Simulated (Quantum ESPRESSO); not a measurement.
YN:

```
Y N
1.0
     0.00000    2.43850    2.43850
     2.43850    0.00000    2.43850
     2.43850    2.43850    0.00000
Y N
1 1
Direct
  0.00000 0.00000 0.00000
  0.50000 0.50000 0.50000
```

Base run:

| Item | Value |
| --- | --- |
| Program | Quantum ESPRESSO 7.5 |
| Functional | PBE0 |
| Potentials or basis | SG15 PBE 1.2 |
| Cutoff | 1197 eV |
| Density cutoff | 4789 eV |
| k mesh | 6 × 6 × 6 |
| Occupations | fermi-dirac, width 0.05 eV |
| Spin | no spin polarisation |

Its results: band gap on the k mesh 1.72 eV, indirect (least direct gap 2.20 eV).

Problem. The run is repeated on the same cell with these changes: functional from PBE0 to PBE; q mesh for exact exchange from 6 × 6 × 6 to none. What comes out?

Solution. Band gap on the k mesh 0.16 eV, indirect (least direct gap 0.55 eV).

A k mesh can miss the band edges.

Not every run made on this cell is shown here.

Wall time of the runs with 2 atoms in the input: PBE single point, 3.9 s; PBE0 single point, 4 min. They ran on 4 MPI ranks of Intel Xeon 6975P-C (Granite Rapids). Each time covers all that its run computed. The hosts were shared with other jobs, which can slow a run.
